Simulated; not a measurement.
SiO2: reading a single point

```xyz
12
Lattice="4.1641 0.0000 0.0000 0.0000 4.1330 0.0000 -1.4650 0.0000 7.2816" Properties=species:S:1:pos:R:3 pbc="T T T"
Si   -0.2607    0.0000    5.0717
Si    2.9598    0.0000    2.2099
Si    1.3257    2.4204    1.2959
Si    1.3734    2.4204    5.9857
O    -0.1774    3.1080    1.3782
O     2.8765    3.1080    5.9034
O     2.0820    3.0526    0.0000
O     0.6671    2.9540    4.6656
O     2.0320    2.9540    2.6160
O    -0.7325    0.6574    3.6408
O     1.7634    0.8347    1.3691
O     0.9357    0.8347    5.9125
```

The numbers come from plane-wave PAW DFT: r2SCAN, no spin polarisation, 500 eV, 6×6×3 Γ-centred k points, gaussian occupations (width 0.0133 eV). Nothing was relaxed.

- Charges: Bader charges in e: Si +3.32, O -1.66. In the mean Si gives up most and O takes most.
- Formation energy: -2.42 eV an atom against the elements' usual phases (free molecules for gases, crystals otherwise, with no correction for O₂ or N₂), so it is bound against them; other compounds may still compete. Relaxing would lower it.
- Stress: The pressure is 11.6 GPa (compression positive), so with the atoms held at these fractions the cell would first expand; the forces are large, so a full relaxation may end otherwise. The principal stresses 8.2, 12.9, 13.8 GPa differ, so its shape would change too.
- Electronic structure: The gap is 2.34 eV, indirect (the least direct gap found is 2.52 eV).
- Forces: The largest is on O9 (and as large on other atoms): 2.47 eV/Å, components (-1.35, -1.45, 1.48). It makes 158° with the line to a nearest neighbour, Si2 at 1.55 Å, pointing away from it.
- Band edges: Within 0.7 eV of the edges, the states project mainly on O p (96 %) below the gap and on Si p (41 %), Si s (31 %) and O s (15 %) above it.

Origin: a database entry at a rescaled volume. Caveats: forces this large suggest misplaced atoms in the database entry; atoms or cell far from equilibrium.

The run behind this (12 atoms in its input) needed 3.1 min of wall time on one thread (processor not recorded). The program was a development build.
